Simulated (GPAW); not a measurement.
Input of a GPAW 26.7.0 run:

Contents of run.py:

```python
from ase.calculators.mixing import SumCalculator
from ase.filters import FrechetCellFilter
from ase.io import read, write
from ase.optimize import BFGS
from dftd4.ase import DFTD4
from gpaw import GPAW, PW

atoms = read('TaC.xyz')

calc = GPAW(mode=PW(800),
            xc='PBE',
            kpts={'size': (10, 10, 10), 'gamma': True},
            occupations={'name': 'fermi-dirac', 'width': 0.05},
            nbands=19,
            convergence={'density': 1e-05, 'forces': 0.0001},
            maxiter=150,
            txt='gpaw.txt')
atoms.calc = SumCalculator([calc, DFTD4(method='pbe')])
opt = BFGS(FrechetCellFilter(atoms), trajectory='relax.traj', logfile='-')
done = opt.run(fmax=0.05, steps=60)
calc.write('gs.gpw')
write('result.traj', atoms)
print('Converged:', done)
print('Cell:', atoms.cell.cellpar().round(4))
print('Volume:', round(atoms.get_volume(), 4))
print(atoms.get_scaled_positions().round(5))
```

The input TaC.xyz:

```xyz
2
Lattice="0.0000000000 2.2230000000 2.2230000000 2.2230000000 0.0000000000 2.2230000000 2.2230000000 2.2230000000 0.0000000000" Properties=species:S:1:pos:R:3 pbc="T T T"
Ta     0.0000000000      0.0000000000      0.0000000000
C      2.2230000000      2.2230000000      2.2230000000
```

Potentials or basis: GPAW PAW data sets (gpaw-data 1.2.1), pw.

Command:

```console
$ OMP_NUM_THREADS=1 python run.py
```

(1) What does it give for the dispersion energy per atom?

(2) Predict the space group after relaxing (to 0.05 Å).

(3) What does it give for the band gap on the k mesh?

Results:

(1) -0.297 eV.

(2) Fm-3m (No. 225).

(3) none (metal or under the smearing width).

Caveat: the real-space grid changes only in steps as the cell moves.

Cost: the PBE+D4 cell relaxation behind this (2 atoms in its input) took 2.2 min of wall time on one thread of Arm Neoverse V1. The host was shared with other jobs.
